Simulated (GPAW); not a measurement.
A run of GPAW 26.7.0 is set up as follows.

The input run.py:

```python
from ase.dft.bandgap import bandgap
from ase.io import read, write
from ase.units import Bohr, GPa
from gpaw import GPAW, PW, setup_paths
from gpaw.elf import elf_from_dft_calculation

setup_paths.insert(0, '.')

atoms = read('SnS2.xyz')

calc = GPAW(mode=PW(510),
            xc='GGA_X_PBEINT+GGA_C_PBEINT',
            kpts={'size': (4, 4, 3), 'gamma': True},
            occupations={'name': 'fermi-dirac', 'width': 0.01},
            nbands=24,
            convergence={'density': 1e-05, 'energy': 1e-05},
            maxiter=150,
            txt='gpaw.txt')
atoms.calc = calc
energy = atoms.get_potential_energy()
forces = atoms.get_forces()
stress = atoms.get_stress()
calc.write('gs.gpw')
write('result.traj', atoms)
print(f'Energy: {energy:.6f} eV')
print('Forces (eV/A):')
print(forces.round(4))
print('Stress (GPa):', (stress / GPa).round(3))
print('Fermi level:', round(calc.get_fermi_level(), 4), 'eV')
print(f'Gap: {bandgap(calc)[0]:.4f} eV, direct: {bandgap(calc, direct=True)[0]:.4f} eV')

# fields on the real-space grid
write('density.cube', atoms, data=calc.get_pseudo_density() * Bohr**3)
write('potential.cube', atoms, data=calc.get_electrostatic_potential())
write('elf.cube', atoms, data=elf_from_dft_calculation(calc).data)
```

File SnS2.xyz:

```xyz
3
Lattice="3.6390000000 0.0000000000 0.0000000000 -1.8195000000 3.1514664444 0.0000000000 0.0000000000 0.0000000000 5.8680000000" Properties=species:S:1:pos:R:3 pbc="T T T"
Sn     0.0000000000      0.0000000000      0.0000000000
S      1.8195000002      1.0504888147      4.4010000000
S     -0.0000000002      2.1009776297      1.4670000000
```

Potentials or basis: PAW data sets generated in the run's folder for this functional, pw.

Command:

```sh
$ gpaw-setup -f GGA_X_PBEINT+GGA_C_PBEINT S Sn
$ OMP_NUM_THREADS=1 python run.py
```

Q: Predict the band gap on the k mesh.

A: 1.39 eV, indirect (least direct gap 1.95 eV).

Q: What does it give for the largest force?

A: 0.023 eV/Å.

Stress tensor (GPa, compression positive):
```
2.14 0.00 0.00
0.00 2.14 0.00
0.00 0.00 1.51
```

Caveat: the k mesh is coarse (spacing up to 0.50 Å⁻¹), so the values aren't converged; the cutoff is short for stress and forces, so pressures can be off by a GPa or more; spin-orbit coupling is left out, which moves the levels of the heavy elements; an odd mesh through Γ misses points on the zone boundary, where band edges often lie.

Time and hardware: the GPAW run behind this (3 atoms in its input) needed 7.6 s (wall time) on one thread of Intel Xeon Platinum 8488C (Sapphire Rapids). The host was shared with other jobs, which can slow a run.
